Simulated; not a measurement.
Runs of the program on ZrSnTe. The structure is tetragonal, space group P4/nmm (No. 129). Conventional cell: a = 4.097 Å, b = 4.097 Å, c = 8.786 Å, α = 90.00°, β = 90.00°, γ = 90.00°. Te (site symmetry 4mm) has 5 Zr at 3.07 to 3.13 Å as nearest neighbours. Sn (site symmetry -4m2) has 4 Sn at 2.90 Å and 4 Zr at 3.09 Å as nearest neighbours. Zr (site symmetry 4mm) is surrounded by 5 Te at 3.07 to 3.13 Å and 4 Sn at 3.09 Å. The cell comes from a database or a generator and needn't be the stable form of this composition.

```csv
task,level,U,cell,k mesh,cutoff (eV),points for each segment of the path,hubbard projectors,double counting,gap on the mesh (eV),pressure (GPa),relaxed volume (Å³/atom),largest force (eV/Å)
band structure,BLYP,-,as given,5 × 5 × 3,420,14,-,-,none,5.7,-,0.12
band structure,LDA,-,as given,5 × 5 × 3,420,14,-,-,none,-5.2,-,0.08
band structure,r2SCAN,-,as given,5 × 5 × 3,500,14,-,-,none,(d),-,0.03
single point,PBEsol,-,as given,7 × 7 × 3,420,-,-,-,(b),-3.3,-,(c)
relaxation of cell and atoms,LDA+U,Zr d U = 8 eV,relaxed,5 × 5 × 3,420,-,ortho-atomic (the default),fll (the default),(a),0.0,25.33,0.01
relaxation of cell and atoms,LDA+U,Zr d U = 6 eV,relaxed,5 × 5 × 3,420,-,ortho-atomic (the default),fll (the default),0.33,0.0,24.49,-
band structure,PBEsol,-,as given,5 × 5 × 3,420,14,-,-,none,-3.3,-,0.10
```

Alike in all rows: potentials or basis built-in PAW; no spin polarisation; smearing fermi-dirac 0.05 eV.

Question: Fill in the values left out.

Answer: (a) 0.28; (b) 0.08; (c) 0.05; (d) -0.1.

Caveats: the PAW data sets come from PBE, with cores solved anew for the run's functional, which leaves a small shift of forces and pressure; odd divisions of the mesh miss points on the zone boundary, where band edges often lie, so the gap on the mesh can be too wide (some runs); spin-orbit coupling is left out, which moves the levels of the heavy elements (some runs); the plane-wave basis is chosen anew once the cell has moved, so the energies of steps on either side of that aren't comparable (some runs); the U is typed as a test and isn't derived for this compound (some runs); the potentials were made for another functional, which shifts forces and pressure (some runs).

A k mesh can miss the band edges, and the runs leave out spin-orbit coupling on Sn, Te, Zr.

A gap of «none» marks a metal or a gap under the smearing width.

Not every run made on this cell is shown here.

Wall time of the runs with 6 atoms in the input: PBEsol single point, 9.6 s on one thread; BLYP band structure, 17 s on 2 threads; PBEsol band structure, 17 s on 2 threads; LDA+U cell relaxation (2 runs), 26 to 28 s each on 2 threads; LDA band structure, 28 s on 2 threads; r2SCAN band structure, 31 s on 2 threads. They ran on Arm Neoverse V1 or Intel Xeon at 2.3 GHz. Launch command of the longest: `dft run input.yaml --threads 2 --pin off --max-ram 5632MiB --backend cpu --events-out ev --progress --plain --runs-dir out`. The times give a sense of scale, and aren't a controlled comparison. The hosts were shared with other jobs. The program was a development build.
